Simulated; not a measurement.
## YbZn: one input, then a changed one

The cell is COD entry 1523386, as deposited and not checked against the literature; nothing was relaxed. The listed cell was then made from it by scaling, straining or moving an atom.

First run: DFT, PBE, PAW with the program's default frozen-core files, scalar-relativistic.

Command: `dft run input.yaml --threads 1 --pin off --max-ram 3072MiB --backend cpu --events-out ev --progress --plain --runs-dir out` The run took 6.8 s on 1 thread of Arm Neoverse V1, with other jobs on the host.

```yaml
crystal:
  lattice:
    - [3.592340928, 0.0, 0.0]
    - [0.0, 3.592340928, 0.0]
    - [0.0, 0.0, 3.592340928]
  atoms:
    - { symbol: Yb, position: [0.0, 0.0, 0.0] }
    - { symbol: Zn, position: [0.5, 0.5, 0.5] }
kpoints:
  mp_grid: { grid: [11, 11, 11] }
scf:
  occupations: { method: fermi_dirac, width: 0.05 }
hamiltonian:
  xc: pbe
  pseudopotentials: { kind: paw }
output:
  forces: true
  stress: true
  eigenvalues: true
  efg: { contact_densities: true }
```

Result: converged; pressure -0.06 GPa; no gap on the k mesh; 9 SCF iterations.

Semilocal functionals without a Hubbard term describe localised f shells poorly; where the shell is localised, the real material differs.

Spin–orbit coupling is left out, though it moves levels of the heavy atoms by tenths of an eV or more.

A second input differs as follows:

```diff
@@ -5,5 +5,5 @@
     - [0.0, 0.0, 3.592340928]
   atoms:
-    - { symbol: Yb, position: [0.0, 0.0, 0.0] }
+    - { symbol: Yb, position: [0.0, 0.0, 0.0], spin: 2.0 }
     - { symbol: Zn, position: [0.5, 0.5, 0.5] }
 kpoints:
@@ -11,4 +11,5 @@
 scf:
   occupations: { method: fermi_dirac, width: 0.05 }
+  max_iter: 60
 hamiltonian:
   xc: pbe
```

Problem. What is wrong with it, and what does the program do?

Solution. The fault is a moment without spin polarisation. The run refused before any iteration. The log ends:
```
Error: inconsistent input (magnetization.spin_polarized): false but per-atom `spin:`, `per_species`, `initial_magnetization`, `magnetic_field`, or `spin_locking` is set
```
